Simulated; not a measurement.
**LiH4SNO4: Quadrupolar parameters**

The cell is a Materials Project structure (computed, not necessarily an observed phase), atoms as given.

Space group Pna2_1 (No. 33); a = 8.8874, b = 9.3087, c = 5.3072 Å.

| site | Wyckoff | site symmetry | x | y | z |
| --- | --- | --- | --- | --- | --- |
| Li | 4a | 1 | 0.8210 | 0.4133 | 0.2622 |
| H5 | 4a | 1 | 0.5962 | 0.3481 | 0.7128 |
| H6 | 4a | 1 | 0.9794 | 0.2302 | 0.9308 |
| H10 | 4a | 1 | 0.0936 | 0.8391 | 0.1629 |
| H13 | 4a | 1 | 0.4876 | 0.8112 | 0.1528 |
| S | 4a | 1 | 0.7058 | 0.0843 | 0.2612 |
| N | 4a | 1 | 0.5007 | 0.7137 | 0.2418 |
| O29 | 4a | 1 | 0.2241 | 0.7831 | 0.6609 |
| O30 | 4a | 1 | 0.0396 | 0.4021 | 0.2574 |
| O31 | 4a | 1 | 0.7571 | 0.0596 | 0.5273 |
| O32 | 4a | 1 | 0.7473 | 0.4581 | 0.6040 |

One atom of each set is listed.

All values are calculated (DFT, PBE, plane waves and PAW, scalar-relativistic, 420 eV cutoff, Γ-centred 3×3×5 k-points, Fermi–Dirac smearing 0.02 eV), not measured.

V_zz is the principal component of the electric field gradient with the largest magnitude, η = (V_xx − V_yy)/V_zz and C_Q = eQV_zz/h.

Li-6: I = 1, Q = -0.8080 mb; ²H: I = 1, Q = 2.858 mb; ³³S: I = 3/2, Q = -69.40 mb; ¹⁴N: I = 1, Q = 20.44 mb; ¹⁷O: I = 5/2, Q = -25.58 mb. Q values from Pyykkö, Mol. Phys. 116, 1328 (2018).

(1) Which values are expected at the nuclei?

## Answers

(1) 

```tsv
site	atoms	first shell	V_zz (10²¹ V/m²)	η	C_Q (MHz)
Li	4	4 O at 1.95–1.97 Å	0.055	0.56	-0.001
H5	4	1 N at 1.05 Å; also 1 O at 1.78 Å	2.43	0.03	0.168
H6	4	1 N at 1.03 Å; also 1 O at 2.19 Å	3.07	0.04	0.212
H10	4	1 N at 1.05 Å; also 1 O at 1.78 Å	2.41	0.02	0.167
H13	4	1 N at 1.03 Å; also 1 O at 2.28 Å	3.12	0.00	0.216
S	4	4 O at 1.48–1.50 Å	-0.64	0.62	1.08
N	4	4 H at 1.03–1.05 Å	-0.88	0.93	-0.437
O29	4	1 S at 1.48 Å, 1 Li at 1.95 Å, angle 140°	13.48	0.03	-8.34
O30	4	1 S at 1.48 Å, 1 Li at 1.95 Å, angle 172°	13.37	0.05	-8.27
O31	4	1 S at 1.50 Å, 1 Li at 1.97 Å; also 1 H at 1.78 Å	13.64	0.09	-8.44
O32	4	1 S at 1.50 Å, 1 Li at 1.97 Å; also 1 H at 1.78 Å	13.65	0.14	-8.44
```

At H5, H6, H10 and H13 V_zz points along its bond to N (within 2°) in each case. At O29, O30, O31 and O32 V_zz points along the shorter of its two bonds, to S (within 1°) in each case.

The largest force is 0.3 eV/Å, so the atoms aren't at the calculated equilibrium and relaxing them would move these values. With these PAW files V_zz is typically within 2 to 3 % of all-electron values, but misses above 10 % occur on Li. The lattice is static: at room temperature ammonium may turn and average the couplings of its hydrogen. Where η is near 1 the sign of V_zz means little.

The run behind this (44 atoms in its input) took 2.1 min (wall time) on one thread of Arm Neoverse V2. Command: `dft run input.yaml --threads 1 --pin off --max-ram 2560MiB --backend cpu --events-out ev --progress --plain --runs-dir out`. The host was shared with other jobs. The program was a development build.
